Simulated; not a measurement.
Crystal: KNi2S2.

```
Ni K S
1.0
    -1.89550    1.89550    6.41450
     1.89550   -1.89550    6.41450
     1.89550    1.89550   -6.41450
Ni K S
2 1 2
Direct
  0.25000 0.75000 0.50000
  0.75000 0.25000 0.50000
  0.00000 0.00000 0.00000
  0.64000 0.64000 0.00000
  0.36000 0.36000 0.00000
```

- Program: an electronic-structure code
- Task: relaxation of cell and atoms
- Functional: PBEsol
- Potentials or basis: built-in PAW
- Cutoff: 420 eV (not typed: the program's choice for these potentials)
- k mesh: 10 × 10 × 10
- Occupations: fermi-dirac, width 0.05 eV
- Spin: collinear spin, ferromagnetic start
- Starting moments: [1.0, 1.0, 0.0, 0.0, 0.0] μB

At the start: volume 18.44 Å³/atom.

**Question.** How do energy, volume and symmetry change on relaxing?

**Answer.** It ends after 8 steps and the volume is 17.18 Å³/atom (-6.8 %); space group I4/mmm (No. 139, to 0.05 Å); moment 0.00 μB per cell.

Step by step:
| step | energy change (eV) | largest force (eV/Å) | volume (Å³) |
| --- | --- | --- | --- |
| 1 | 0.0000 | 1.5630 | 92.19 |
| 2 | -0.2572 | 0.9109 | 90.16 |
| 3 | -0.3780 | 0.0248 | 85.99 |
| 4 | -0.4051 | 0.1147 | 86.03 |
| 5 | -0.4239 | 0.1138 | 85.52 |
| 6 | -0.4255 | 0.0037 | 85.95 |
| 7 | -0.4255 | 0.0005 | 85.88 |
| 8 | -0.4246 | 0.0003 | 85.88 |

Final structure:
```xyz
5
Lattice="-1.8698 1.8698 6.1413 1.8698 -1.8698 6.1413 1.8698 1.8698 -6.1413" Properties=species:S:1:pos:R:3 pbc="T T T"
Ni    1.8698    0.0000    3.0706
Ni    0.0000    1.8698    3.0706
K     0.0000    0.0000    0.0000
S     0.0000    0.0000    8.0063
S     0.0000    0.0000    4.2763
```

Caveat: the plane-wave basis is chosen anew once the cell has moved, so the energies of steps on either side of that aren't comparable; the PAW data sets come from PBE, with cores solved anew for the run's functional, which leaves a small shift of forces and pressure; the starting moments weren't kept.

Run time: a run of the PBEsol cell relaxation behind this (5 atoms in its input) took 5.8 min on one thread of Intel Xeon at 2.3 GHz, with a peak memory of 0.76 GiB. The command was `dft run input.yaml --threads 1 --pin off --max-ram 3584MiB --backend cpu --events-out ev --progress --plain --runs-dir out`. The host was shared, so the time is rough. The program was a development build.
